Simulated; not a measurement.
Formation energy of SiS2

Method: PBE, scalar-relativistic; no spin polarisation; PAW, 420 eV, Γ-centred 8×8×8 mesh, 0.05 eV Gaussian smearing. The datasets are the program's generated set soft_2.

The chain of runs began from a cell as deposited in COD, expanded in volume.

The structure is tetragonal, space group I-42d (No. 122). Conventional cell: a = 5.646 Å, b = 5.646 Å, c = 8.726 Å, α = 90.00°, β = 90.00°, γ = 90.00°. Si (site symmetry -4) is surrounded by 4 S at 2.15 Å. S (site symmetry 2) is surrounded by 2 Si at 2.15 Å. (Neighbours are counted to 15 % beyond the shortest distance.)

The elements were computed in their standard states with the same datasets, cutoff and functional. Absolute energies hang on the potentials; compare differences alone.

Energy of the relaxed cell (6 atoms, smearing extrapolated to zero): -4883.645 eV. Elements, in eV/atom: Si -635.810, S -902.059.

Problem. What is the formation energy?

Solution. [-4883.645 − (2 × -635.810 + 4 × -902.059)] / 6 = -0.63 eV/atom, or -61 kJ per mole of atoms.

The value is for 0 K, without zero-point energy. Uncorrected semilocal values for oxides, chalcogenides and halides often miss by tenths of an eV an atom. A negative value shows stability against the elements alone, not against other compounds or structures. The relaxed cell is 9 % larger in volume than the cell of this structure in the Crystallography Open Database (21.34 Å³/atom, 1965).

Time and hardware: the PBE single point behind this (6 atoms in its input) needed 44 s on 4 threads of Arm Neoverse V1, with a peak memory of 0.72 GiB. Launch command: `dft run input.yaml --threads 4 --pin off --max-ram 7168MiB --backend cpu --events-out ev --progress --plain --runs-dir out`. The host was shared with other jobs. The program was a development build.
